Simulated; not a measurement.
**How far is PAW off for GdMg?**

```xyz
2
Lattice="3.8306 0.0000 0.0000 0.0000 3.8306 0.0000 0.0000 0.0000 3.8306" Properties=species:S:1:pos:R:3 pbc="T T T"
Gd    1.9153    1.9153    1.9153
Mg    0.0000    0.0000    0.0000
```

Atom numbers follow the list: Gd1, Mg2.

The conventional cell has a = 3.831 Å, b = 3.831 Å, c = 3.831 Å, α = 90.00°, β = 90.00°, γ = 90.00°. Gd (atom 1) is surrounded by 8 Mg at 3.32 Å. Mg (atom 2) has 8 Gd at 3.32 Å as nearest neighbours.

The cell is the one relaxed in the Materials Project (mp-2636), not relaxed further here; entries there can be hypothetical.

Semilocal functionals without a Hubbard term describe localised f shells poorly; where the shell is localised, the real material differs.

The magnetic state is the one reached from the start moments; no search over orders was made, so it needn't be the ground state.

No spin–orbit coupling, which matters for the heavy atoms here.

Levels of theory: DFT, r2SCAN, PAW with the program's default frozen-core files, scalar-relativistic; DFT, r2SCAN, all-electron LAPW, scalar-relativistic.

For PAW: a Γ-centred 11×11×11 k mesh, Fermi–Dirac smearing of 0.05 eV, cutoff 500 eV, spin-polarised from start moments Gd1 7 μB; the PAW files were made with PBE, and the program remakes their frozen cores for this functional. LAPW targets a basis error of 0.5 meV/atom. The runs share mesh, smearing and spin set-up. Plane-wave (PAW) pressures include the program's estimate of the Pulay term.

Stress and pressure are positive in compression.

Levels count from the Fermi level.

PAW results:

```csv
quantity,PAW
pressure (GPa),0.13
moment of the cell (μB),7.940
highest filled spin-up level at X (eV),-0.242
lowest empty spin-up level at X (eV),1.343
highest filled spin-up level at R (eV),-1.657
lowest empty spin-up level at R (eV),2.226
highest filled spin-up level at M (eV),-0.213
lowest empty spin-up level at M (eV),1.941
```

(1) What does full-potential LAPW give for the same quantities?

Answers

(1) 
| quantity | LAPW |
| --- | --- |
| pressure (GPa) | 0.14 |
| moment of the cell (μB) | 7.937 |
| highest filled spin-up level at X (eV) | -0.237 |
| lowest empty spin-up level at X (eV) | 1.344 |
| highest filled spin-up level at R (eV) | -1.656 |
| lowest empty spin-up level at R (eV) | 2.225 |
| highest filled spin-up level at M (eV) | -0.216 |
| lowest empty spin-up level at M (eV) | 1.944 |

Of two timed runs behind this (inputs of 2 atoms), the shorter needed 25 s of wall time and the longer 31 s, on one thread (processor not recorded). The program was a development build.
